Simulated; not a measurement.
# AlP (F-43m): settings compared

The runs below take AlP through single point, atomic charges, with r2SCAN+rVV10, HSE03, CAM-B3LYP+D3(BJ)-ATM.

Everything below comes from runs of the program. Logs are shortened: lines on timing, memory, paths and dates and some standing lists are left out, and cuts for length are marked.

**1. Starting point**

The structure is cubic, space group F-43m (No. 216). The conventional cell has a = 5.451 Å, b = 5.451 Å, c = 5.451 Å, α = 90.00°, β = 90.00°, γ = 90.00°. P (site symmetry -43m) is surrounded by 4 Al at 2.36 Å. Around Al (site symmetry -43m) lie 4 P at 2.36 Å.

**2. Single point, r2SCAN+rVV10 (atoms moved at random, drawn with an rms of 0.15 Å)**

input.yaml reads:

```yaml
crystal:
  lattice:
    - [0.0, 2.7255, 2.7255]
    - [2.7255, 0.0, 2.7255]
    - [2.7255, 2.7255, 0.0]
  atoms:
    - { symbol: P, position: [0.701398, 0.776319, 0.776444] }
    - { symbol: Al, position: [-0.009626, 0.003621, -0.005551] }
hamiltonian:
  xc: r2scan
  pseudopotentials: { kind: paw, core: large }
  dispersion: rvv10
kpoints:
  mp_grid: { grid: [7, 7, 7] }
scf:
  occupations: { method: gaussian, width: 0.01 }
output:
  forces: true
  stress: true
  eigenvalues: true
```

Potentials or basis: built-in PAW.

Run with:

```sh
> dft run input.yaml --threads 1 --pin off --max-ram 2560MiB --backend cpu --events-out ev --progress --plain --runs-dir out
```

What it wrote:

```text
Warning: of Al the run reads no dataset of the core that `hamiltonian.pseudopotentials.core` asks for: this build lists none beside the file that it uses, or the input names that file
Warning: RAYON_NUM_THREADS=1 ignored (pool sized by the plan → 1); use --threads N
Engine: dft, aarch64-unknown-linux-gnu
Pseudopotentials: kind: paw
Pseudopotential: P, paw, valence charge 5, recommended cutoff 500 eV (meta_gga), P.paw
Pseudopotential: Al, paw, valence charge 3, recommended cutoff 500 eV (meta_gga), Al.paw
Functional definition: r2SCAN+rVV10
  parameter k0 = 0.174
  parameter k1 = 0.065
  parameter a1 = 4.9479
  exchange = r2scan_x(k0 = k0, k1 = k1, a1 = a1)
  correlation = r2scan_c + rvv10(11.95, 0.0093)
Crystal: 2 atoms, lattice volume = 40.492 Å³
Basis set: ecut = 500 eV, 965 PW (Γ), exchange–correlation on 128×128×128 points (64 copies of the dense FFT grid, shifted against one another)
Bands: 8, of which v1, the nominal top of the filled ones, is band 4 counted from 1 (3 counted from 0)
Symmetry: 1 space group operations
Space group: P1 (ITA 1), of the structure as read, at distance tolerance 3.4e-5 Å
k-points: 172 of 343 (time reversal used)
Non-local potential: P, projectors of the file, l = 0: 2, l = 1: 2, l = 2: 2
Non-local potential: Al, projectors of the file, l = 0: 2, l = 1: 2, l = 2: 1
PAW form: soft (Blöchl's): semilocal exchange-correlation on the pseudo side does not see the compensation charge
rVV10 density: all electrons in the spheres
PAW frozen core: P, regenerated for the run's functional (the file was generated under x = pbe(κ = 0.804, μ = 0.2195149727645171), c = pbe(β = 0.06672455060314922))
PAW frozen core: Al, regenerated for the run's functional (the file was generated under x = pbe(κ = 0.804, μ = 0.2195149727645171), c = pbe(β = 0.06672455060314922))
PAW one-centre angular grid: P, 302 points (default); XC on 160 Gauss nodes
PAW one-centre angular grid: Al, 302 points (default); XC on 160 Gauss nodes
Initial density: superposition of atomic densities (neutral atoms: chi_scale 0, normalization atom), corrected by the library's trained network
Initial wavefunctions: pseudopotential atomic-orbital guess
Functional: x = r2scan, c = r2scan + rvv10(b = 11.95, C = 0.0093); τ floored in thin density (d = 2e-4 eV/Å³)
SCF iter   1: F=—  HF=-1299.949390 eV  |F-HF|=—  |Δ(HF+E_count)|=         —  Δρ=2.98e-3  dr2=3.60e-3  dr2_τ=1.38e-2  ethr=1.77e-3  ⟨swp⟩=6.2  Hψ=13357  notcnv=0
preconditioner: auto → none  [insulator: Δε(μ)=1.447 eV  Ē_g=10.631 eV  σ=0.010 eV  W_gap=1.00  n_scr=8 (ndim 8)  ℏωp=16.5 eV  f_vac=0.000  D(μ)=0.00/eV (n_scr^D=0)  ε∞_Penn≈3.4]
SCF iter   2: F=—  HF=-1299.979639 eV  |F-HF|=—  |Δ(HF+E_count)|=   3.02e-2  Δρ=1.92e-3  dr2=1.35e-3  dr2_τ=2.05e-5  ethr=4.51e-5  ⟨swp⟩=3.2  Hψ=4862  notcnv=0
SCF iter   3: F=—  HF=-1299.979727 eV  |F-HF|=—  |Δ(HF+E_count)|=   8.79e-5  Δρ=7.48e-4  dr2=4.06e-4  dr2_τ=8.11e-6  ethr=1.69e-5  ⟨swp⟩=2.6  Hψ=2811  notcnv=0
SCF iter   4: F=—  HF=-1299.979601 eV  |F-HF|=—  |Δ(HF+E_count)|=   1.26e-4  Δρ=1.40e-4  dr2=1.23e-5  dr2_τ=1.65e-7  ethr=5.07e-6  ⟨swp⟩=2.7  Hψ=2682  notcnv=0
SCF iter   5: F=—  HF=-1299.979603 eV  |F-HF|=—  |Δ(HF+E_count)|=   1.88e-6  Δρ=2.77e-5  dr2=2.20e-7  dr2_τ=8.22e-9  ethr=1.54e-7  ⟨swp⟩=2.1  Hψ=2096  notcnv=0
SCF iter   6: F=-1299.979603 eV  HF=-1299.979603 eV  |F-HF|=8.84e-10  |Δ(HF+E_count)|=   9.09e-8  Δρ=2.30e-6  dr2=1.48e-9  dr2_τ=1.03e-10  ethr=1.25e-9  ⟨swp⟩=7.0  Hψ=8433  notcnv=0
SCF 1 converged in 6 iterations: F = -1299.979603 eV  dr2 = 1.48e-9
SCF converged after 6 iterations
Free energy (F): -1299.979603 eV
Harris-Foulkes:  -1299.979603 eV  (|F-HF|=8.84e-10)
Internal energy: -1299.979603 eV  (E = F + TS)
E sigma→0 (E₀):  -1299.979603 eV
Fermi energy:    6.084545 eV
--- Per-component energies (eV) ---
  E_band       = 2.443131
  E_kinetic    = 94.461946
  E_local      = -81.465953  (includes V_loc(G=0)·N_el)
  E_nonlocal   = 43.532571
  E_hartree    = 25.075423
  E_xc         = -94.890837
  E_vxc        = -96.892590  (∫ρ·V_xc dr)
  E_paw        = -1049.150114  (= ΣΔE_a)
  E_vpaw       = -11.427774  (= ΣTr[D̂ρ^β])
  E_aug_tail   = -0.000000  (compensation charges beyond the density's cutoff)
  E_vtau       = 4.084208  (kinetic-family band-sum trace: ∫τ·v_τ [+ j·A + Jᵃ·Aᵃ] dr)
  E_ewald      = -237.391689
  E_core_change = -0.150950  (= ΣΔE_core)
  E_smearing   = -0.000000  (= −TS)
  E_closure    = 0.000000  (closes the sum)
  Σ components = -1299.979603   (vs F -1299.979603, Δ=0.00e0)
--- Forces (eV/Å), atoms counted from 1 ---
  atom   1  P     -1.58753166     0.42859778     0.58282233
  atom   2  Al     1.58754153    -0.42859741    -0.58282412
  max |Σ_I F_I| component: 9.88e-6 eV/Å
--- Stress (GPa, compression-positive) ---
        1.074805      -1.850403      -1.268853
       -1.850225       2.334391       5.330926
       -1.268694       5.330930       2.234377
  P = ⅓ Tr σ = 1.8812 GPa (18.812 kbar)
--- Band table (eV; the first three rows and the last of 172) ---
  k-point 0: bands = ["-7.1191", "4.4336", "4.9859", "5.3286", "8.9136", "9.7710", "9.8307", "10.0987"]
  k-point 1: bands = ["-6.8892", "3.6346", "4.2961", "4.8968", "9.0984", "10.0407", "10.4281", "10.8641"]
  k-point 2: bands = ["-6.2646", "1.3412", "3.9709", "4.5647", "8.5613", "10.0458", "10.6369", "13.0590"]
  k-point 171: bands = ["-5.1442", "-0.8851", "2.9415", "4.1911", "9.0671", "10.3240", "10.7620", "13.8410"]
```

It took 25 s on 1 thread of Arm Neoverse V1, shared host; peak memory 0.54 GiB.

Results:

```
Free energy            : -1299.9796 eV
Pressure               : 1.9 GPa
Largest force          : 1.745 eV/Å
Band gap on the k mesh : 1.51 eV, indirect (least direct gap 3.59 eV)
```

Forces in eV/Å, atoms in the order of the input:
```
P   -1.588  0.429  0.583
Al   1.588 -0.429 -0.583
```

Levels at points of the mesh, in eV from the valence-band top:
```
           k point  band 1  band 2  band 3  band 4  band 5  band 6  band 7  band 8
(0.00, 0.00, 0.00)  -12.45   -0.89   -0.34    0.00    3.59    4.44    4.50    4.77
```

Caveat: odd divisions of the mesh miss points on the zone boundary, where band edges often lie, so the gap on the mesh can be too wide; the PAW data sets come from PBE, with cores solved anew for the run's functional, which leaves a small shift of forces and pressure. A k mesh can miss the band edges.

**3. Atomic charges, HSE03, spin-orbit coupling, no magnetisation**

input.yaml reads:

```yaml
crystal:
  lattice:
    - [0.0, 2.7255, 2.7255]
    - [2.7255, 0.0, 2.7255]
    - [2.7255, 2.7255, 0.0]
  atoms:
    - { symbol: P, position_ang: [4.08825, 4.08825, 4.08825] }
    - { symbol: Al, position_ang: [0.0, 0.0, 0.0] }
hamiltonian:
  xc: { exchange: pbe, correlation: pbe, exx: { coeff: 0.25, omega: 0.3 } }
  pseudopotentials: { kind: paw_fr }
kpoints:
  mp_grid: { grid: [5, 5, 5] }
scf:
  occupations: { method: gaussian, width: 0.01 }
  algorithm: density_mixing
output:
  forces: true
  stress: true
  eigenvalues: true
  bader: true
  populations: true
magnetization:
  noncollinear: true
  spin_orbit: true
```

Potentials or basis: built-in PAW.

Run with:

```sh
> dft run input.yaml --threads 1 --pin off --max-ram 2560MiB --backend cpu --events-out ev --progress --plain --runs-dir out
```

Run time: 76 s. Hardware: 1 thread of Arm Neoverse V1, shared host; peak memory 0.83 GiB.

The run converged. Its results:

* Free energy: -1295.3201 eV
* Pressure: 1.6 GPa
* Band gap on the k mesh: 2.33 eV, indirect (least direct gap 4.09 eV)
* Bader charges: P -2.17; Al +2.17 e

Levels at points of the mesh, in eV from the valence-band top:
```
           k point  band 5  band 6  band 7  band 8  band 9  band 10  band 11  band 12
(0.00, 0.00, 0.00)    0.00    0.00    0.00    0.00    4.09     4.09     5.27     5.27
```

Caveat: odd divisions of the mesh miss points on the zone boundary, where band edges often lie, so the gap on the mesh can be too wide; the PAW data sets come from PBE, with cores solved anew for the run's functional, which leaves a small shift of forces and pressure; the thresholds are loose for stress. A k mesh can miss the band edges.

**4. Single point, CAM-B3LYP+D3(BJ)-ATM, collinear spin, program default start (volume scaled by 1.15)**

input.yaml reads:

```yaml
crystal:
  lattice:
    - [0.0, 2.8554778772, 2.8554778772]
    - [2.8554778772, 0.0, 2.8554778772]
    - [2.8554778772, 2.8554778772, 0.0]
  atoms:
    - { symbol: P, position: [0.75, 0.75, 0.75] }
    - { symbol: Al, position: [0.0, 0.0, 0.0] }
hamiltonian:
  xc: cam_b3lyp
  pseudopotentials: { kind: paw }
  dispersion: d3bjatm
magnetization:
  spin_polarized: true
kpoints:
  mp_grid: { grid: [5, 5, 5] }
scf:
  occupations: { method: fermi_dirac, width: 0.15 }
output:
  forces: true
  stress: true
  eigenvalues: true
  write_density: true
  write_potential: true
  elf: true
  volumetric_format: npy
```

Potentials or basis: built-in PAW.

Run with:

```sh
> dft run input.yaml --threads 1 --pin off --max-ram 2560MiB --backend cpu --events-out ev --progress --plain --runs-dir out
```

What it wrote:

```text
Warning: output.stress: scf.convergence.dr2_threshold = 1e-7 eV (the SCF's general default) is looser than the 2e-10 eV advised for a printed stress (1e-10 eV for each atom of the cell: 2). What an SCF threshold leaves in a stress goes as its square root, and in the free energy as the threshold itself, and one threshold admits the most on a small cell: of the crystals measured, under no hybrid functional and no lock of the moments, on runs that ended without the residual-converged pass, on stresses that held no estimate of that error, the worst erred by over 100 MPa in a component at 1e-7 eV an atom and by under 5 at 1e-10. Set scf.convergence.dr2_threshold to 2e-10 eV or tighter. The threshold is an SCF's pass mark: one that does not reach it within its budget of iterations ends unconverged, or closes short of it on a stop that the run arms, and scf.convergence.dr2_threshold's page says what that costs each kind of run
Warning: output.stress: scf.exx.energy_threshold = 1e-6 eV is looser than the 2e-8 eV advised for a stress under a hybrid functional (1e-8 eV for each atom of the cell: 2). Every SCF of the exchange loop can meet its threshold on dr2 while the loop round them stops early: no threshold on dr2 bounds what that leaves in the stress. Set scf.exx.energy_threshold to 2e-8 eV or tighter. The threshold is the loop's pass mark: a loop that does not reach it within its budget of cycles ends unconverged, and scf.exx.energy_threshold's page has the law
Warning: RAYON_NUM_THREADS=1 ignored (pool sized by the plan → 1); use --threads N
Engine: dft, aarch64-unknown-linux-gnu
Pseudopotentials: kind: paw
Pseudopotential: P, paw, valence charge 5, recommended cutoff 420 eV (normal), P.paw
Pseudopotential: Al, paw, valence charge 3, recommended cutoff 420 eV (normal), Al.paw
Functional definition: CAM-B3LYP
  parameter alpha = 0.19
  parameter beta = 0.46
  parameter omega = 0.33/bohr
  parameter ac = 0.81
  exchange = (1 - alpha - beta)*b88_x + beta*b88_x_sr(omega) + alpha*exact_x + beta*exact_x_lr(omega)
  correlation = (1 - ac)*vwn5_c + ac*lyp_c
Crystal: 2 atoms, lattice volume = 46.566 Å³
Basis set: ecut = 420 eV, 941 PW (Γ), exchange–correlation on 54×54×54 points (8 copies of the dense FFT grid, shifted against one another)
Bands: 8, of which v1, the nominal top of the filled ones, is band 4 counted from 1 (3 counted from 0)
Symmetry: 24 space group operations
Space group: F-43m (ITA 216), of the structure as read, at distance tolerance 3.6e-5 Å
k-points: 10 of 125 (time reversal used)
Non-local potential: P, projectors of the file, l = 0: 2, l = 1: 2, l = 2: 2
Non-local potential: Al, projectors of the file, l = 0: 2, l = 1: 2, l = 2: 1
PAW form: soft (Blöchl's): semilocal exchange-correlation on the pseudo side does not see the compensation charge
PAW frozen core: P, regenerated for the run's functional, and the local potential with it (the file was generated under x = pbe(κ = 0.804, μ = 0.2195149727645171), c = pbe(β = 0.06672455060314922))
PAW frozen core: Al, regenerated for the run's functional, and the local potential with it (the file was generated under x = pbe(κ = 0.804, μ = 0.2195149727645171), c = pbe(β = 0.06672455060314922))
PAW one-centre angular grid: P, 110 points (default); XC on 64 Gauss nodes
PAW one-centre angular grid: Al, 110 points (default); XC on 64 Gauss nodes
Initial density: superposition of atomic densities (chi_scale 0.1, normalization cell, long waves kept (reshape's long-wave potential 0.00 eV rms))
[... 37 lines left out ...]
SCF 3 converged in 4 iterations: F = -1302.777265 eV  dr2 = 3.49e-9
  Residual-converged pass: ⟨swp⟩=3.0  Hψ=144  notcnv=0  max |occ|·‖R‖ = 2.4e-6 eV (tolerance 2.4e-6 eV)  dr2=3.31e-9  dr2_m=0.00e0  dr2_onsite=2.94e-10  max |Δocc| = 4.5e-16
hybrid outer 2: dexx = +7.114e-7 eV, tail = 1.61e-8 eV, Δε = 4.53e-3 eV (about 1.73e-4 eV left of the loop's levels)
this state was not tested for a lower state beside it, because the functional holds exact exchange (a hybrid, or Hartree-Fock), whose exchange loop this test does not read (fock_operator); the stability check (scf.self_checks: high) cannot read this state: a pseudopotential is PAW: the check reads norm-conserving sets alone
hybrid SCF converged: 2 outer / 9 inner (+6 warm-up), last move |dexx| = 7.11e-7 eV, tail = 1.61e-8 eV
Magnetization: 0.0000 μB (4.0000 up, 4.0000 down)
Absolute magnetization: 0.0000 μB (∫|ρ↑−ρ↓|)
Spin contamination: 0.0000 ħ² per cell (⟨S²⟩ above its minimum at these occupations)
Per-site moments (μB) at R_I (Å): [(0.0, 1.0200780074098603), (0.0, 1.0200780074098603)]
Free energy (F): -1302.777265 eV
Frozen-core exchange: fock
Harris-Foulkes:  -1302.777265 eV  (|F-HF|=1.09e-9)
Internal energy: -1302.777265 eV  (E = F + TS)
E sigma→0 (E₀):  -1302.777265 eV
Fermi energy:    4.902179 eV
--- Per-component energies (eV) ---
  E_band       = -22.013701
  E_kinetic    = 91.185157
  E_local      = -94.487057  (includes V_loc(G=0)·N_el)
  E_nonlocal   = 44.108615
  E_hartree    = 28.665370
  E_xc         = -62.307979
  E_vxc        = -56.101709  (∫ρ·V_xc dr)
  E_exx        = -26.082350  (= α·E_x^exact, valence–valence)
  E_paw        = -1056.295045  (= ΣΔE_a)
  E_vpaw       = -11.885089  (= ΣTr[D̂ρ^β])
  E_aug_tail   = 0.000000  (compensation charges beyond the density's cutoff)
  E_ewald      = -226.855287
  E_disp       = -0.666882  (pairwise vdW)
  E_core_change = -0.041808  (= ΣΔE_core)
  E_smearing   = -0.000000  (= −TS)
  E_closure    = 0.000001  (closes the sum)
  Σ components = -1302.777265   (vs F -1302.777265, Δ=0.00e0)
--- Forces (eV/Å), atoms counted from 1 ---
  atom   1  P      0.00000000    -0.00000000     0.00000000
  atom   2  Al    -0.00000000     0.00000000     0.00000000
  max |Σ_I F_I| component: 2.78e-17 eV/Å
--- Stress (GPa, compression-positive) ---
      -11.501276       0.000000       0.000000
        0.000000     -11.501276       0.000000
       -0.000000       0.000000     -11.501276
  P = ⅓ Tr σ = -11.5013 GPa (-115.013 kbar)
--- Band table (eV; the first three rows and the last of 20) ---
  k-point 0 ↑: bands = ["-10.6967", "2.1948", "2.1948", "2.1948", "7.9076", "10.3538", "10.3538", "10.3538"]
  k-point 1 ↑: bands = ["-10.2636", "-0.4387", "1.8642", "1.8642", "8.6617", "10.9115", "10.9115", "11.4945"]
  k-point 2 ↑: bands = ["-9.2837", "-3.3707", "1.4317", "1.4317", "8.0971", "10.8741", "10.8741", "14.0236"]
  k-point 9 ↓: bands = ["-8.5816", "-3.2659", "-0.9641", "0.0270", "9.8333", "10.7828", "11.4250", "14.5053"]
```

It took 25 s on 1 thread of Arm Neoverse V1, shared host; peak memory 0.75 GiB.

What came out:

| Item | Value |
| --- | --- |
| Free energy | -1302.7773 eV |
| Pressure | -11.5 GPa |
| Band gap on the k mesh | 5.47 eV, indirect (least direct gap 5.71 eV) |
| Net moment | 0.00 μB per cell |
| Absolute moment | 0.00 μB per cell |

Levels at points of the mesh, in eV from the valence-band top:
Spin up:
```csv
k point,band 2,band 3,band 4,band 5,band 6,band 7
"(0.00, 0.00, 0.00)",0.00,0.00,0.00,5.71,8.16,8.16
```
Spin down:
| k point | band 1 | band 2 | band 3 | band 4 | band 5 | band 6 | band 7 | band 8 |
| --- | --- | --- | --- | --- | --- | --- | --- | --- |
| (0.00, 0.00, 0.00) | -12.89 | 0.00 | 0.00 | 0.00 | 5.71 | 8.16 | 8.16 | 8.16 |

Caveat: odd divisions of the mesh miss points on the zone boundary, where band edges often lie, so the gap on the mesh can be too wide; the PAW data sets come from PBE, with cores solved anew for the run's functional, which leaves a small shift of forces and pressure; the thresholds are loose for stress. A k mesh can miss the band edges.

**5. Overview**

| task | level | spin | cell | k mesh | cutoff (eV) | smearing | other keys | gap on the mesh (eV) | pressure (GPa) |
| --- | --- | --- | --- | --- | --- | --- | --- | --- | --- |
| single point | r2SCAN+rVV10 | off | atoms moved at random, drawn with an rms of 0.15 Å | 7 × 7 × 7 | 500 | gaussian 0.01 eV | - | 1.51 | 1.9 |
| atomic charges | HSE03 | SOC, no magnetisation | as given | 5 × 5 × 5 | 420 | gaussian 0.01 eV | hamiltonian.pseudopotentials = kind paw_fr; … | 2.33 | 1.6 |
| single point | CAM-B3LYP+D3(BJ)-ATM | collinear, program default start | volume scaled by 1.15 | 5 × 5 × 5 | 420 | fermi-dirac 0.15 eV | - | 5.47 | -11.5 |

Alike in all rows: potentials or basis built-in PAW.

Caveats: odd divisions of the mesh miss points on the zone boundary, where band edges often lie, so the gap on the mesh can be too wide; the PAW data sets come from PBE, with cores solved anew for the run's functional, which leaves a small shift of forces and pressure; the thresholds are loose for stress (some runs).

Total energies depend on the potentials used, so only differences within one code and one set of settings carry meaning.
